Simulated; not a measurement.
Ca as a host for H

These are results of an electronic-structure code, DFT r2SCAN, scalar-relativistic, plane waves, PAW, not measurements.

Cutoff 500 eV; k points 12×12×12 on the computed 1-atom cell (Γ-centred); Gaussian smearing, width 0.10 eV; no spin polarisation for the host; each changed cell takes a mesh and smearing chosen by its own gap and starts from the host's moments or customary ones, or runs without spin. Cells and atoms are relaxed to the nearest stationary point that keeps the symmetry of their start (forces under 0.02 to 0.04 eV/Å, stress under 0.1 to 0.2 GPa); energies are at zero smearing, without zero-point or thermal terms.

Relaxed host (gap on the mesh 0 eV):

```
Ca
1.0
     0.00000    2.78406    2.78406
     2.78406    0.00000    2.78406
     2.78406    2.78406    0.00000
Ca
1
Direct
  0.00000 0.00000 0.00000
```

Cases: (1) 1 H in a 1×1×1 repeat of the cell, at (0.500 0.500 0.500) in fractions of that repeat, 2.78 Å from the nearest atom of the relaxed host; (2) 2 H in a 1×1×1 repeat of the cell, at (0.250 0.250 0.250), (0.750 0.750 0.750) in fractions of that repeat, 2.41 Å from the nearest atom of the relaxed host; (3) 1 H in a 2×2×2 repeat of the cell, at (0.250 0.250 0.250) in fractions of that repeat, 2.78 Å from the nearest atom of the relaxed host; (4) 1 H in a 2×2×2 repeat of the cell, at (0.125 0.125 0.125) in fractions of that repeat, 2.41 Å from the nearest atom of the relaxed host.

The table gives the energy per H taken from half an H2 molecule (negative: uptake is favourable), the swelling and the final surroundings.

| case | formula | energy per H (eV) | ΔV (%) | principal strains (%) | nearest host atoms of the first H | gap (eV) |
| --- | --- | --- | --- | --- | --- | --- |
| 1 | CaH | -0.39 | -21.6 | -7.8 -7.8 -7.8 | 6 (Ca) from 2.57 Å | 0 |
| 2 | CaH2 | -0.97 | -8.0 | -2.8 -2.8 -2.8 | 4 (Ca) from 2.34 Å | 0.56 |
| 3 | Ca8H | -0.59 | -4.0 | -1.3 -1.3 -1.3 | 6 (Ca) from 2.70 Å | 0 |
| 4 | Ca8H | -0.80 | +0.1 | 0.0 0.0 0.0 | 4 (Ca) from 2.29 Å | 0 |

Each ion keeps what symmetry its start has, so a lower place off a symmetric site can be missed, above all for H.

Relaxed structure of case 2, the lowest per ion:

```cif
data_structure
_symmetry_space_group_name_H-M 'Fm-3m'
_symmetry_Int_Tables_number 225
_cell_length_a 5.4147
_cell_length_b 5.4147
_cell_length_c 5.4147
_cell_angle_alpha 90.000
_cell_angle_beta 90.000
_cell_angle_gamma 90.000
_cell_volume 158.75
loop_
_atom_site_label
_atom_site_type_symbol
_atom_site_symmetry_multiplicity
_atom_site_Wyckoff_symbol
_atom_site_fract_x
_atom_site_fract_y
_atom_site_fract_z
_atom_site_occupancy
Ca1 Ca 4 a 0.00000 0.00000 0.00000 1
H1 H 8 c 0.25000 0.75000 0.75000 1
```

Cost: 5 runs of about 3.3 core-minutes in all, on Intel Xeon (Ice Lake) (shared hosts).